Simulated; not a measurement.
**Ti-47 NMR of the central transition in Li2TiS2O**

Cell: a Materials Project structure (computed, not necessarily an observed phase).

```cif
data_Li2TiS2O
_symmetry_space_group_name_H-M 'P2_1/c'
_symmetry_Int_Tables_number 14
_cell_length_a 6.4680
_cell_length_b 12.6279
_cell_length_c 5.5501
_cell_angle_alpha 90.000
_cell_angle_beta 114.251
_cell_angle_gamma 90.000
loop_
_atom_site_label
_atom_site_type_symbol
_atom_site_symmetry_multiplicity
_atom_site_Wyckoff_symbol
_atom_site_fract_x
_atom_site_fract_y
_atom_site_fract_z
Li1 Li 4 e 0.7916 0.5576 0.1579
Li2 Li 4 e 0.5972 0.1376 0.0501
Ti Ti 4 e 0.9814 0.3194 0.1498
S13 S 4 e 0.7908 0.9506 0.1255
S14 S 4 e 0.6192 0.3579 0.0539
O O 4 e 0.9699 0.6939 0.1586
```

One atom of each set is listed.

All values are calculated (DFT, PBE, plane waves and PAW, scalar-relativistic, 420 eV cutoff, Γ-centred 4×2×4 k-points, Fermi–Dirac smearing 0.02 eV), not measured.

Ti-47 has I = 5/2 and Q = 302.0 mb (Pyykkö 2018); at 9.4 T its Larmor frequency is ν₀ = 22.6 MHz. Only the quadrupole interaction is simulated: positions count from each site's isotropic chemical shift, and shift anisotropy, dipolar and J coupling are left out.

Simulated pattern of one Ti site (static powder, Gaussian broadening 20 kHz):

(offset (kHz), height): (-382.5, 0), (-356.4, 19), (-330.3, 52), (-304.3, 58), (-278.2, 64), (-252.2, 76), (-226.1, 100), (-200.0, 85), (-174.0, 68), (-147.9, 61), (-121.9, 57), (-95.8, 55), (-69.8, 53), (-43.7, 53), (-17.6, 52), (8.4, 45), (34.5, 43), (60.5, 48), (86.6, 55), (112.7, 72), (138.7, 97), (164.8, 61), (190.8, 19), (216.9, 0)

(1) Which |C_Q| and η does the pattern imply?

Results:

(1) The pattern spans 539 kHz before broadening and its centre of gravity is at -87.5 kHz, which fixes P_Q; the places of the horns and steps fix η. That gives P_Q = 18.1 MHz, |C_Q| = 18.0 MHz and η = 0.23. The sign of C_Q can't be read from the pattern.

Run time: the run behind this (24 atoms in its input) needed 40 s of wall time on one thread of Intel Xeon 6975P-C (Granite Rapids). The command was `dft run input.yaml --threads 1 --pin off --max-ram 2560MiB --backend cpu --events-out ev --progress --plain --runs-dir out`. The host was shared with other jobs. The program was a development build.
